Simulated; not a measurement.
# Ta2Si: equation of state with PBE

The system is Ta2Si.

```xyz
6
Lattice="-3.0878 3.0878 2.5236 3.0878 -3.0878 2.5236 3.0878 3.0878 -2.5236" Properties=species:S:1:pos:R:3 pbc="T T T"
Ta    4.0980    1.0103    0.0000
Ta    1.0103    2.0775    0.0000
Ta   -1.0103    2.0775    2.5236
Ta    2.0775    1.0103    2.5236
Si    0.0000    0.0000    3.7855
Si    0.0000    0.0000    1.2618
```

The cell comes from a database or a generator and needn't be the stable form of this composition.

| Property | Result |
| --- | --- |
| Program | unnamed code |
| Task | equation of state |
| Functional | PBE |
| Potentials or basis | built-in PAW |
| Cutoff | 420 eV |
| Density cutoff | 1680 eV |
| k mesh | 7 × 7 × 7 |
| Occupations | fermi-dirac, width 0.05 eV |
| Spin | no spin polarisation |

The equilibrium volume is 16.25 Å³/atom, the bulk modulus at fixed shape and positions is 215 GPa and the pressure derivative of the bulk modulus is 4.1.

Energy against volume, from the lowest point:
| volume (Å³/atom) | energy (meV/atom) |
| --- | --- |
| 15.078 | 63.52 |
| 15.399 | 31.99 |
| 15.720 | 11.59 |
| 16.041 | 1.25 |
| 16.362 | 0.00 |
| 16.682 | 6.97 |
| 17.003 | 21.38 |

All runs of the series together: 33 s on 2 threads of Arm Neoverse V1, with other jobs on the host.

Caveat: the cell was scaled at fixed shape and fractional positions, which overstates the stiffness of a crystal with free parameters, most of all of layers and chains. The run has no spin-orbit coupling, so splittings on Ta are missing.
